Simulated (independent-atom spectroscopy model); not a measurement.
MnCoO₃: electron backscattering and penetration

Material: MnCoO₃, density 5.588 g/cm³ (from a DFT-relaxed cell). Monte Carlo simulation with 6000 electron tracks, free-atom Dirac elastic cross sections and the Joy-Luo stopping power; no straggling, secondaries or channelling.

Beam tilt 45° from the normal.

| beam (keV) | backscatter coefficient | mean exit energy / beam energy | depth holding 99 % of tracks (nm) | median deposition depth (nm) | radius holding 90 % of exits (nm) |
| --- | --- | --- | --- | --- | --- |
| 3 | 0.33 | 0.67 | 66 | 18 | 42 |
| 20 | 0.33 | 0.70 | 1500 | 450 | 1000 |
| 25 | 0.33 | 0.70 | 2200 | 660 | 1400 |

Run: 1.2 s of CPU time on 1 thread of Intel(R) Xeon(R) Processor @ 2.60GHz (shared host), peak memory 0.87 GiB.
